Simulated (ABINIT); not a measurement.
Runs of ABINIT 10.8.3 (patched build) on AlAs. Symmetry: F-43m, No. 216, cubic system. The conventional cell has a = 5.661 Å, b = 5.661 Å, c = 5.661 Å, α = 90.00°, β = 90.00°, γ = 90.00°. As (site symmetry -43m) has 4 Al at 2.45 Å as nearest neighbours. Al (site symmetry -43m) is surrounded by 4 As at 2.45 Å. 

| potentials or basis | cutoff (eV) | fine-grid cutoff | gap on the mesh (eV) | pressure (GPa) |
| --- | --- | --- | --- | --- |
| unnamed-code NC r2SCAN | 1469 | - | 1.80 | 0.6 |
| PseudoDojo NC SR PBE v0.4.1 standard | 1361 | - | 1.81 | 0.5 |
| SG15 NC PBE v1.2 | 1143 | - | 1.70 | (a) |
| JTH PAW PBE v2.0 | 490 | 979.61 eV | 1.80 | 0.5 |
| unnamed-code PAW PBE default generated set, frozen core | 490 | 979.61 eV | 1.80 | 0.6 |

Alike in all rows: task band structure; level r2SCAN; no spin polarisation; cell as given; k mesh 8 × 8 × 8; smearing fermi-dirac 0.05 eV.

Problem. Fill in the values left out.

Solution. (a) 2.0.

Caveats: the potentials were made for another functional, which shifts forces and pressure (some runs); the PAW data sets were made with another functional, which shifts forces and pressure a little (some runs); a meta-GGA on potentials with a model core is unreliable (some runs); the atomic spheres overlap (some runs).

A k mesh can miss the band edges, and the runs leave out spin-orbit coupling on As.

The runs don't all hold the same shells in valence.

Cost: 5 timed runs behind this (r2SCAN band structure; inputs of 2 atoms) took 52 s to 12 min of wall time each (median 2.3 min), on 4 MPI ranks of Arm Neoverse V1. Launch command: `mpirun --bind-to none -np 4 abinit run.abi > log 2>&1`. The hosts were shared with other jobs.
